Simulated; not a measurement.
BPO4: field gradients at two levels of theory

Cell: a structure deposited in the COD whose atoms were relaxed with PBE, the cell held.

Space group P3_121 (No. 152); a = 4.4605, c = 9.9000 Å, γ = 120.00°.

```csv
site,Wyckoff,site symmetry,x,y,z
B,3a,.2.,0.4633,0.0000,0.3333
P,3b,.2.,0.4625,0.0000,0.8333
O7,6c,1,0.4018,0.2870,0.8884
O13,6c,1,0.4037,0.2748,0.3829
```

One atom of each set is listed.

First run. Computed with an electronic-structure code: DFT, PBE, plane waves and PAW, scalar-relativistic, 420 eV cutoff, Γ-centred 5×5×2 k-points, Fermi–Dirac smearing 0.02 eV.

| site | V_zz (10²¹ V/m²) | η |
| --- | --- | --- |
| B | 0.11 | 0.78 |
| P | 1.35 | 0.58 |
| O7 | 13.18 | 0.31 |
| O13 | 13.05 | 0.33 |

Second run. The same atoms and settings, except that the functional is HSE06 and the mesh is 4×4×2.

Problem. What does the second run give?

Solution. 

```csv
site,V_zz,η,change of V_zz
B,0.10,0.71,-0.01
P,1.31,0.47,-0.04
O7,13.45,0.31,+0.27
O13,13.33,0.33,+0.28
```

The largest change of V_zz is on O13, from 13.05 to 13.33. In per cent, |V_zz| changes by -3 on P, +2 on O (all sites that start above 0.5).

For the first run: At this cell the PBE pressure is 5 GPa, so with PBE the cell would grow if it were relaxed.
For the second run: The largest force is 0.6 eV/Å, so the atoms aren't at the calculated equilibrium and relaxing them would move these values.

Cost: of two timed runs behind this (inputs of 18 atoms), the shorter needed 1.9 min of wall time and the longer 5.4 min, on one thread of Arm Neoverse N1. Launch command: `dft run input.yaml --threads 1 --pin off --max-ram 3072MiB --backend cpu --events-out ev --progress --plain --runs-dir out`. The hosts were shared with other jobs. The program was a development build.
